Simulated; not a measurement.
# ZnH2O2: band gap under strain

Aim: follow the gap of ZnH2O2, database structure through these states: no strain; +4.0 % strain along y alone; +5.9 % strain along x alone. The table at the end shows which levels were run.

The runs shown are made with an electronic-structure code. PAW datasets, plane waves. (Simulation; spin polarisation is off.)

### Step 1. Starting point

The unstrained cell was relaxed with r2SCAN+rVV10; in each strained cell the atoms were relaxed again with r2SCAN+rVV10. Names of k-points are those of the unstrained zone, where strain can split equivalent points. First state: no strain.

The symmetry is P-3m1 (No. 164, trigonal); a = 3.174 Å, c = 4.524 Å in the conventional setting, 7.90 Å³ an atom. Zn has 6 O at 2.10 Å; H has 1 O at 0.96 Å; O has 1 H at 0.96 Å.

The structure in full:

Space group P-3m1 (No. 164). a = 3.174 Å, b = 3.174 Å, c = 4.524 Å, α = 90.00°, β = 90.00°, γ = 120.00°
| atom | site | symmetry | x | y | z |
| --- | --- | --- | --- | --- | --- |
| Zn | 1a | -3m. | 0.0000 | 0.0000 | 0.0000 |
| H | 2d | 3m. | 0.6667 | 0.3333 | 0.5586 |
| O | 2d | 3m. | 0.6667 | 0.3333 | 0.7718 |

### Step 2. No strain: PBE

input.yaml reads:

```yaml
crystal:
  lattice:
    - [3.1744508687, 0.0, 0.0]
    - [-1.5872254343, 2.7491550953, 0.0]
    - [0.0, 0.0, 4.5243928821]
  atoms:
    - { symbol: Zn, position: [0.0, 0.0, 0.0] }
    - { symbol: H, position: [0.6666666667, 0.3333333333, 0.5585746875] }
    - { symbol: H, position: [0.3333333333, 0.6666666667, 0.4414253125] }
    - { symbol: O, position: [0.6666666667, 0.3333333333, 0.771792946] }
    - { symbol: O, position: [0.3333333333, 0.6666666667, 0.228207054] }
kpoints:
  mp_grid: { grid: [12, 12, 6] }
  band_path:
    path:
      - [0.0, 0.0, 0.0]
      - [0.5, 0.0, 0.0]
      - [0.3333333333, 0.3333333333, 0.0]
      - [0.0, 0.0, 0.5]
      - [0.5, 0.0, 0.5]
      - [0.3333333333, 0.3333333333, 0.5]
      - [0.0, 0.5, 0.0]
    npoints: 1
hamiltonian:
  xc: pbe
scf:
  occupations: { method: fermi_dirac, width: 0.02 }
  n_extra_bands: 5
output:
  forces: true
  stress: true
  eigenvalues: true
  write_density: true
  write_potential: true
  elf: true
  volumetric_format: npy
```

On the command line:

```bash
$ dft run input.yaml --threads 4 --pin off --max-ram 4608MiB --backend cpu --events-out ev --progress --plain --runs-dir out
```

After this run come: No strain: r2SCAN; No strain: HSE06; +4.0 % strain along y alone: PBE; +4.0 % strain along y alone: r2SCAN; +4.0 % strain along y alone: HSE06; +5.9 % strain along x alone: PBE; +5.9 % strain along x alone: r2SCAN; +5.9 % strain along x alone: HSE06.

What does the calculation give?

The runs gave:

Least gap in eV (negative: overlap), with the change from the unstrained cell in brackets:

```
                      state  volume change (%)           PBE        r2SCAN         HSE06
                  no strain               +0.0          2.61          3.20          4.56
+4.0 % strain along y alone               +4.0  2.39 (-0.22)  2.96 (-0.24)  4.29 (-0.27)
+5.9 % strain along x alone               +5.9  2.34 (-0.27)  2.91 (-0.29)  4.23 (-0.33)
```

**Reading.** With HSE06, of the states in the table +5.9 % strain along x alone shifts the gap most, by -0.331 eV. PBE and HSE06 differ by 1.95 eV on the unstrained gap, and by at most 0.06 eV on its change: PBE follows the response to strain far better than the gap itself.

Wall-clock times with 5 atoms in the input: PBE single point (3 runs), 2.6 to 5.4 s each; r2SCAN single point (3 runs), 6.1 to 15 s each; HSE06 single point (3 runs), 44 to 65 s each. They ran on 4 threads of Arm Neoverse N1. Each time covers all that its run computed. The hosts were shared with other jobs. The program was a development build.
